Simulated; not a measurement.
Re on a W site in WS2

Level of theory: DFT PBE+D3(BJ), scalar-relativistic, plane waves, PAW. (420 eV cutoff, 2×2×2 k-mesh, Gaussian smearing of 0.01 eV, collinear spin)

Host crystal, relaxed:

```
W S
1.0
     3.15409    0.00000    0.00000
    -1.57704    2.73152    0.00000
     0.00000    0.00000   12.14483
W S
2 4
Direct
  0.33333 0.66667 0.75000
  0.66667 0.33333 0.25000
  0.33333 0.66667 0.12034
  0.66667 0.33333 0.62034
  0.33333 0.66667 0.37966
  0.66667 0.33333 0.87966
```

Supercell of 42 atoms, rows in host cell vectors: 2 -1 0; -3 -2 0; 0 0 -1. Atoms relax at the host's cell, keeping the symmetry that the supercell leaves at the site. The cell is small, so energies carry finite-size errors of tenths of an eV. The host's Kohn–Sham gap is 0.88 eV. Atoms are taken from and returned to the elements' standard states. Charged cells are corrected for image charges with the computed static dielectric tensor (mean 11.7) and aligned with the host's potential at far atoms (alignment terms reach 0.21 eV; the program doubts the alignment in some charges, where it is up to 0.21 eV). No band-filling term is added, and the Fermi level counts from the host's valence band top.

Spin-orbit coupling is left out, which matters for the bands and energies of heavy elements. Starting moments were lost in some runs.

Defect: Re on a W site at (0.333, 0.667, 0.750) of the host cell.

What is the formation energy of the neutral defect?

1.89 eV.

Does the neutral defect carry a moment, and how do its surroundings relax?

It changes the cell's moment by 0.23 μB (a fraction, from partly filled bands). The nearest neighbours before are 6 S at 2.41 Å; after relaxation the atoms near the site are 6 S at 2.39 Å; the largest move is 0.02 Å.

Charges +1, 0, -1 were computed. Which is stable where in the gap?

Among the charges computed the stable one is +1 at the valence band top, changing to 0 at 0.73 eV. In charge -1 the extra carrier would gain by moving to a band edge of the host, so it isn't bound in the gap. In charge 0, -1 the cell has partly filled bands: a level of the defect may be part filled, the carrier may sit in the host's bands, or levels may cross between the k points, so transitions that involve it are doubtful. Levels between neighbouring charges: (+1/0) 0.73 eV, (0/-1) 1.05 eV.

Wall times with 42 atoms in the input, where recorded: PBE+D3(BJ) single point, 20 s; PBE+D3(BJ) relaxation (3 runs), 2.9 to 3.6 min each. They ran on 4 threads of Arm Neoverse V1. Launch command: `dft run input.yaml --threads 4 --pin off --max-ram 6144MiB --backend cpu --events-out ev --progress --plain --runs-dir out`. Each time covers all that its run computed. The machines were shared with other jobs. The program was a development build.
